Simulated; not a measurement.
**GeSb4Te4: generalised stacking fault**

These are results of DFT PBEsol, scalar-relativistic, plane waves, PAW, not measurements. The runs took a 420 eV cutoff, a Γ-centred 11×11×3 mesh and Gaussian smearing (0.15 eV). Spin–orbit coupling is left out, which matters for the heavy elements here. No spin polarisation. Energies are free energies at this smearing, counted from the undisturbed cell; pressure is positive in compression.

Reference structure (relaxed at this level; it needn't be the usual structure):

```
Ge Sb Te
1.0
    -4.26661    0.00000    0.00000
    -2.13330   -3.69499    0.00000
     0.00000    0.00000   17.00671
Ge Sb Te
1 4 4
Cartesian
  0.0000 0.0000 10.4812
  -2.1333 -1.2317 2.7579
  -4.2666 -2.4633 1.1979
  -4.2666 -2.4633 6.8649
  -2.1333 -1.2317 14.0976
  -2.1333 -1.2317 8.8353
  -4.2666 -2.4633 12.1271
  0.0000 0.0000 5.1538
  0.0000 0.0000 15.8087
```

The cut lies on the cell's a–b face, a (0 0 1) plane (indices in the standard cell, whose axes needn't be the Cartesian ones shown) of area 15.77 Å², between layers 2.40 Å apart. Vector c is tilted by f times 1·a + 1·b (length 7.390 Å) with the atoms' Cartesian places fixed: one unrelaxed fault a cell.

```tsv
f	γ (mJ/m²)	shear traction, the slope of γ along the slip (GPa)	gap on the mesh (eV)
0.0000	0	0.0	0.03
0.1667	759	13.5	0.00
0.3333	2198	0.0	0.00
0.5000	844	-11.7	0.00
0.6667	253	0.0	0.00
```

Cost: 5 runs of about 17 core-minutes in all, on Intel Xeon Platinum 8488C (Sapphire Rapids) (shared hosts).